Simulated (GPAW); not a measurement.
# SnTe: relaxation of cell and atoms with PBEsol

The system is SnTe.

```xyz
2
Lattice="0.0000 3.6111 3.6111 3.6111 0.0000 3.6111 3.6111 3.6111 0.0000" Properties=species:S:1:pos:R:3 pbc="T T T"
Te    1.8056    1.8056    1.8056
Sn    0.0000    0.0000    0.0000
```

Measurements of this composition are mostly on another form, of space group No. 225.

```
Program             : GPAW 26.7.0
Task                : relaxation of cell and atoms
Functional          : PBEsol
Potentials or basis : PAW data sets generated in the run's folder for this functional
Cutoff              : 600 eV
Basis               : pw
k mesh              : 7 × 7 × 7
Occupations         : fermi-dirac, width 0.05 eV
Spin                : no spin polarisation
Target pressure     : 10 GPa
Maxiter             : 150
Optimizer           : BFGS
Fmax                : 0.02 eV/Å
Max steps           : 60
Target pressure     : 10 GPa
Convergence         : density=1e-05 forces=0.0001
```

```
Relaxed volume                                         : 34.83 Å³/atom
Relaxed cell                                           : a = 4.619 Å, b = 4.619 Å, c = 4.619 Å, α = 60.00°, β = 60.00°, γ = 60.00°
Space group after relaxing (to 0.05 Å)                 : F-43m (No. 216)
Energy change on relaxing (the enthalpy is what falls) : +227.3 meV/atom
Ionic steps                                            : 5
Pressure after relaxing                                : 10.0 GPa
Band gap on the k mesh                                 : none (metal or under the smearing width)
```

The path:
| step | energy change (eV) | largest force (eV/Å) | pressure (GPa) | volume (Å³) |
| --- | --- | --- | --- | --- |
| 1 | 0.0000 | 0.0000 | -1.50 | 94.18 |
| 2 | -0.0262 | 0.0000 | 0.24 | 87.60 |
| 3 | 0.6620 | 0.0000 | 12.82 | 66.75 |
| 4 | 0.4276 | 0.0000 | 9.60 | 70.11 |
| 5 | 0.4546 | 0.0000 | 9.99 | 69.67 |

Final structure:
```
CELL_PARAMETERS angstrom
0.00000 3.26589 3.26589
3.26589 0.00000 3.26589
3.26589 3.26589 0.00000
ATOMIC_POSITIONS crystal
Te 0.25000 0.25000 0.25000
Sn 0.00000 0.00000 0.00000
```

Levels at points of the mesh, in eV from the Fermi level:
| k point | band 6 | band 7 | band 8 | band 9 | band 10 | band 11 | band 12 | band 13 | band 14 | band 15 |
| --- | --- | --- | --- | --- | --- | --- | --- | --- | --- | --- |
| (0.00, 0.00, 0.00) | -13.44 | -4.20 | -2.69 | -2.69 | -2.69 | 0.68 | 0.68 | 0.68 | 3.87 | 6.50 |

Wall time 86 s on 1 thread of Arm Neoverse V2, with other jobs on the host, peak memory 0.26 GiB.

Caveat: the real-space grid changes only in steps as the cell moves; the volume moved by over 15 % at a fixed basis, so the end points are rough. The run has no spin-orbit coupling, so splittings on Te are missing.
